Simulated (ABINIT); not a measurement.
Input of an ABINIT 10.8.3 (patched build) run:

The input run.abi:

```
# Datasets
ndtset 3

# Pseudopotentials
pp_dirpath "./"
pseudos "Te.upf, Pd.upf"

# Structure
acell 3*1.0 Angstrom
rprim
     4.1521000000     0.0000000000     0.0000000000
    -2.0760500000     3.5958240791     0.0000000000
     0.0000000000     0.0000000000     5.6719000000
ntypat 2
znucl 52 46
natom 4
typat 1 1 2 2
xred
            2/3            1/3            3/4
            1/3            2/3            1/4
            0.0            0.0            1/2
            0.0            0.0            0.0

# Plane-wave basis
ecut 37.0

# k points
ngkpt 8 8 6
nshiftk 1
shiftk 0.0 0.0 0.5
istwfk *1

# Exchange and correlation
ixc -116133

# Bands and occupations
occopt 3
tsmear 0.00183747

# SCF cycle
nstep 80

# Output
iomode 3
prteig 0
prtebands 0

# Dataset 1: ground state
nband1 41
tolvrs1 1.0e-12
prtden1 1
prtwf1 0
kptopt1 1

# Dataset 2: empty bands at fixed density
iscf2 -3
getden2 1
nband2 44
nbdbuf2 4
tolwfr2 1.0e-12
nstep2 120
prtden2 0
kptopt2 1

# Dataset 3: wave functions and velocity matrix elements in the full zone
optdriver3 8
wfk_task3 "wfk_optics_fullbz"
getwfk3 2
nband3 40
kptopt3 1
prtevk3 1
inclvkb3 2
```

Contents of optic.abi:

```
&FILES
 ddkfile_1 = 'runo_DS3_1_EVK.nc',
 ddkfile_2 = 'runo_DS3_2_EVK.nc',
 ddkfile_3 = 'runo_DS3_3_EVK.nc',
 wfkfile = 'runo_DS3_WFK.nc'
/
&PARAMETERS
 broadening = 0.005512,
 domega = 0.002,
 maxomega = 0.8,
 scissor = 0.000000,
 tolerance = 0.002
/
&COMPUTATIONS
 num_lin_comp = 2,
 lin_comp = 11,33,
 num_nonlin_comp = 0
/
```

Potentials or basis: PseudoDojo NC SR PBEsol v0.4.1 standard.

Command:

```bash
$ mpirun --bind-to none -np 4 abinit run.abi > log 2>&1
$ optic optic.abi > optic.log 2>&1
```

Problem. Predict the pressure.

Solution. -0.7 GPa.

Dielectric function (mean over the directions given):
| energy (eV) | real part | imaginary part |
| --- | --- | --- |
| 0.33 | 98.83 | 106.68 |
| 1.31 | -1.65 | 20.77 |
| 2.29 | -4.05 | 7.67 |
| 3.37 | 3.82 | 6.12 |
| 4.35 | 2.16 | 6.18 |
| 5.44 | -1.70 | 6.29 |
| 6.42 | -0.30 | 4.86 |
| 7.51 | 0.38 | 5.36 |
| 8.49 | -1.82 | 4.18 |
| 9.58 | -1.50 | 2.95 |
| 10.56 | -1.53 | 2.64 |
| 11.65 | -1.52 | 1.72 |
| 12.63 | -1.43 | 1.27 |
| 13.71 | -1.25 | 0.61 |
| 14.69 | -0.84 | 0.29 |
| 15.78 | -0.43 | 0.15 |
| 16.76 | -0.22 | 0.08 |
| 17.85 | 0.00 | 0.04 |
| 18.83 | 0.14 | 0.03 |
| 19.92 | 0.26 | 0.02 |

Caveat: the intraband (Drude) term is left out; spectra need much finer meshes, so this one isn't converged; independent-particle spectra lack excitons. The run has no spin-orbit coupling, so splittings on Te are missing.

The ABINIT run behind this (4 atoms in its input) took 3.1 min of wall time on 4 MPI ranks of Intel Xeon Platinum 8559C (Emerald Rapids). The host was shared with other jobs, which can slow a run.
